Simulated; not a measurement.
# Te2Pd (Merenskyite): equation of state with PBE

The system is Te2Pd (Merenskyite).

```
Te Pd
1.0
     4.03650    0.00000    0.00000
    -2.01825    3.49571    0.00000
     0.00000    0.00000    5.12620
Te Pd
2 1
Cartesian
  2.0183 1.1652 3.8446
  0.0000 2.3305 1.2815
  0.0000 0.0000 0.0000
```

- Program: an electronic-structure code
- Task: equation of state
- Functional: PBE
- Potentials or basis: built-in PAW small core
- Cutoff: 420 eV
- Density cutoff: 1680 eV
- k mesh: 8 × 8 × 5
- Occupations: fermi-dirac, width 0.05 eV
- Spin: no spin polarisation

| Item | Value |
| --- | --- |
| Equilibrium volume | 25.94 Å³/atom (rough: see the caveat) |
| Bulk modulus at fixed shape and positions | 78 GPa (rough) |

Energy against volume, from the lowest point:
```csv
volume (Å³/atom),energy (meV/atom)
22.664,130.86
23.147,90.86
23.629,59.22
24.111,35.07
24.593,17.60
25.075,6.13
25.558,0.00
```

All runs of the series together: 17 s on 2 threads of Arm Neoverse V1 (shared host).

Caveat: the minimum lies near or beyond the end of the volumes run; the cell was scaled at fixed shape and fractional positions, which overstates the stiffness of a crystal with free parameters, most of all of layers and chains. The run has no spin-orbit coupling, so splittings on Te are missing.
